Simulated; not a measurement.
# ZnSe: moving Se off its site

ZnSe, F-43m, a = 5.668 Å (as given, not relaxed at this level: 2.1 GPa). The program: PBE, PAW, 420 eV, Γ-centred 8×8×8 mesh on 2 atoms, Gaussian smearing 0.05 eV; no spin polarisation.

```xyz
2
Lattice="0.0000 2.8338 2.8338 2.8338 0.0000 2.8338 2.8338 2.8338 0.0000" Properties=species:S:1:pos:R:3 pbc="T T T"
Zn    0.0000    0.0000    0.0000
Se    4.2507    4.2507    4.2507
```

Atom 2 (Se) moves by x along the unit vector (0.000, -0.707, -0.707), with its periodic images; all else is held. y is the free energy of the cell over the start, F the force along the path summed over the moved atoms. Symmetry makes y even in x.

| x (Å) | y (meV) | F (eV/Å) |
| --- | --- | --- |
| -0.200 | 115.3 | 1.18 |
| -0.100 | 28.2 | 0.57 |
| 0.000 | 0.0 | 0.00 |
| 0.025 | ? | ? |
| 0.050 | 7.0 | -0.28 |
| 0.075 | 15.8 | -0.42 |
| 0.125 | 44.3 | -0.72 |
| 0.150 | 64.1 | -0.87 |
| 0.175 | 87.7 | -1.02 |

Task: Fit y = c2 x² + c4 x⁴ to the energies of the other rows, give the force constant, and predict energy and force of the missing row.

Result: Least squares on the rows shown. y = 2803 x² + 1995 x⁴. The force constant is 2 c2 = 5.61 eV/Å², for the cell as given, at 2.1 GPa (for all images moving together, not for a lone atom). With two atoms in a cubic cell this is the optical mode at Γ without the LO field: ω = 521.5 √(2 c2/μ) = 206 cm⁻¹ for μ = 35.77 u. The force −dy/dx at the missing row is -0.14 eV/Å (computed -0.14). At x = 0.025 the fit asked for gives 1.8 meV. The run gave 1.8 meV, the same to the digits shown.

Cost: 8 of the runs behind this (PBE single point; inputs of 2 atoms) needed 4.2 to 8.7 s of wall time each (median 6.1 s), on one thread of Intel Xeon Platinum 8259CL (Skylake/Cascade Lake) or Intel Xeon Platinum 8488C (Sapphire Rapids). Launch command: `dft run input.yaml --threads 1 --pin off --max-ram 2560MiB --backend cpu --events-out ev --progress --plain --runs-dir out`. The hosts were shared, and the program was a development build.
